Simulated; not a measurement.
CuO:

```
CELL_PARAMETERS angstrom
1.99097 -2.15355 0.00000
1.99097 2.15355 0.00000
0.00000 0.00000 5.15593
ATOMIC_POSITIONS crystal
Cu 0.50000 0.00000 0.00000
Cu 0.00000 0.50000 0.50000
O 0.50000 0.50000 0.25000
O 0.50000 0.50000 0.75000
```

Measurements of this composition are mostly on another form, of space group No. 15.

* Program: an electronic-structure code
* Task: relaxation of cell and atoms
* Functional: LDA
* Potentials or basis: built-in PAW
* Cutoff: 420 eV (not typed: the program's choice for these potentials)
* k mesh: 9 × 9 × 5
* Occupations: fermi-dirac, width 0.05 eV
* Spin: no spin polarisation

At the start: volume 11.05 Å³/atom.

Question: Where does the relaxation end?

Answer: It ends after 11 steps and the volume is 10.27 Å³/atom (-7.1 %); space group P4_2/mmc (No. 131, to 0.05 Å).

Step by step:
```
step  energy change (eV)  largest force (eV/Å)  volume (Å³)
   1              0.0000                0.0000        44.21
   2             -0.1047                0.0000        42.58
   3             -0.1459                0.0000        40.92
   4             -0.1469                0.0000        41.02
   5             -0.1469                0.0000        41.17
   6             -0.1358                0.0000        41.17
   7             -0.1367                0.0000        41.08
   8             -0.1368                0.0000        41.07
   9             -0.1364                0.0000        41.07
  10             -0.1365                0.0000        41.07
  11             -0.1365                0.0000        41.07
```

Final structure:
```cif
data_structure
_symmetry_space_group_name_H-M 'P 1'
_symmetry_Int_Tables_number 1
_cell_length_a 2.8543
_cell_length_b 2.8543
_cell_length_c 5.0409
_cell_angle_alpha 90.000
_cell_angle_beta 90.000
_cell_angle_gamma 90.212
_cell_volume 41.07
loop_
_atom_site_label
_atom_site_type_symbol
_atom_site_fract_x
_atom_site_fract_y
_atom_site_fract_z
_atom_site_occupancy
Cu1 Cu 0.50000 0.00000 0.00000 1
Cu2 Cu 0.00000 0.50000 0.50000 1
O1 O 0.50000 0.50000 0.25000 1
O2 O 0.50000 0.50000 0.75000 1
```

Caveat: the plane-wave basis is chosen anew once the cell has moved, so the energies of steps on either side of that aren't comparable; the pressure holds a Pulay correction of +0.9 GPa for the finite cutoff; the run has no spin polarisation; the PAW data sets come from PBE, with cores solved anew for the run's functional, which leaves a small shift of forces and pressure.

Cost: the LDA cell relaxation behind this (4 atoms in its input) took 1.8 min (wall time) on 2 threads of Intel Xeon at 2.5 GHz (Skylake/Cascade Lake), with a peak memory of 0.4 GiB. Launch command: `dft run input.yaml --threads 2 --pin off --max-ram 5632MiB --backend cpu --events-out ev --progress --plain --runs-dir out`. The host was shared, so the time is rough. The program was a development build.
